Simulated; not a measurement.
Runs of the program on Sn2Ir. The structure is cubic, space group Fm-3m (No. 225). The conventional cell has a = 6.338 Å, b = 6.338 Å, c = 6.338 Å, α = 90.00°, β = 90.00°, γ = 90.00°. Ir (site symmetry m-3m) is surrounded by 8 Sn at 2.74 Å. Sn (site symmetry -43m) has 4 Ir at 2.74 Å as nearest neighbours.

```tsv
task	level	potentials or basis	spin	k mesh	cutoff (eV)	pressure (GPa)
band structure	PBEsol	all-electron LAPW, scalar-relativistic	off	5 × 5 × 5	252	0.8
band structure	LDA	all-electron LAPW, scalar-relativistic	off	7 × 7 × 7	253	(a)
band structure	r2SCAN	all-electron LAPW, scalar-relativistic	off	7 × 7 × 7	252	1.6
band structure	PBEsol	all-electron LAPW, relativistic spinors	SOC, no magnetisation	5 × 5 × 5	252	0.8
```

Alike in all rows: cell as given; smearing fermi-dirac 0.05 eV; basis error allowed 0.002 eV/atom.

Estimate the missing entries.

(a) -2.4.

Caveats: the k mesh is thin for a metal, which can move the energy by tens of meV per atom (some runs).

Not every run made on this cell is shown here.

Cost: 4 timed runs behind this (inputs of 3 atoms) needed 11 s to 1.7 min of wall time each, on 2 threads of Arm Neoverse V1 or Arm Neoverse V2. Among them: PBEsol band structure, 11 s; PBEsol band structure with spin-orbit coupling, 1.7 min. This isn't a like-for-like benchmark. The hosts were shared, and the program was a development build.
